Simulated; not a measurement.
# Two runs on FeN

The geometry is COD entry 1535284, unchecked; take it as a test cell. The listed cell was then made from it by scaling, straining or moving an atom.

First run: DFT, r2SCAN, PAW with the program's default frozen-core files, scalar-relativistic.

Command: `dft run input.yaml --threads 1 --pin off --max-ram 3072MiB --backend cpu --events-out ev --progress --plain --runs-dir out` The run took 110 s on 1 thread of Arm Neoverse V1 (shared host).

```yaml
crystal:
  lattice:
    - [0.0, 2.1317459874, 2.1317459874]
    - [2.1317459874, 0.0, 2.1317459874]
    - [2.1317459874, 2.1317459874, 0.0]
  atoms:
    - { symbol: Fe, position: [0.0, 0.0, 0.0], spin: 3.0 }
    - { symbol: "N", position: [0.25, 0.25, 0.25] }
magnetization:
  spin_polarized: true
kpoints:
  mp_grid: { grid: [13, 13, 13] }
scf:
  occupations: { method: fermi_dirac, width: 0.05 }
hamiltonian:
  xc: r2scan
  pseudopotentials: { kind: paw }
output:
  forces: true
  stress: true
  efg: { contact_densities: true }
relax:
  f_tol: 0.005
  max_steps: 80
  cell: {}
```

Result: converged; relaxed volume 9.225 Å³/atom; moment 0.00 μB; 82 SCF iterations in all.

The input is then changed:

```diff
@@ -12,5 +12,6 @@
   mp_grid: { grid: [13, 13, 13] }
 scf:
-  occupations: { method: fermi_dirac, width: 0.05 }
+  occupations: { method: methfessel_paxton, width: 0.025 }
+  convergence: { dr2_threshold: 1.0e-05 }
 hamiltonian:
   xc: r2scan
```

(1) Predict the outcome of the changed run.

Answers

(1) It converged; energy at zero smearing 0.0 meV/atom from the first run; relaxed volume 9.221 Å³/atom; moment 0.00 μB; 99 SCF iterations in all.
